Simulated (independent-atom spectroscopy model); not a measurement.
## Electron backscattering and penetration of SbSeI

Material: SbSeI, density 5.822 g/cm³ (from a cell in the Crystallography Open Database). Monte Carlo simulation with 6000 electron tracks, free-atom Dirac elastic cross sections and the Joy-Luo stopping power; no straggling, secondaries or channelling.

Beam tilt 30° from the normal.

```
beam (keV)  backscatter coefficient  mean exit energy / beam energy  depth holding 99 % of tracks (nm)  median deposition depth (nm)  radius holding 90 % of exits (nm)
         7                     0.42                            0.74                                310                            88                                170
        10                     0.43                            0.75                                540                           150                                300
        15                     0.44                            0.75                               1000                           290                                570
```

Run: 1.1 s of CPU time on 1 thread of Intel(R) Xeon(R) Processor @ 2.60GHz (shared host), peak memory 0.87 GiB.
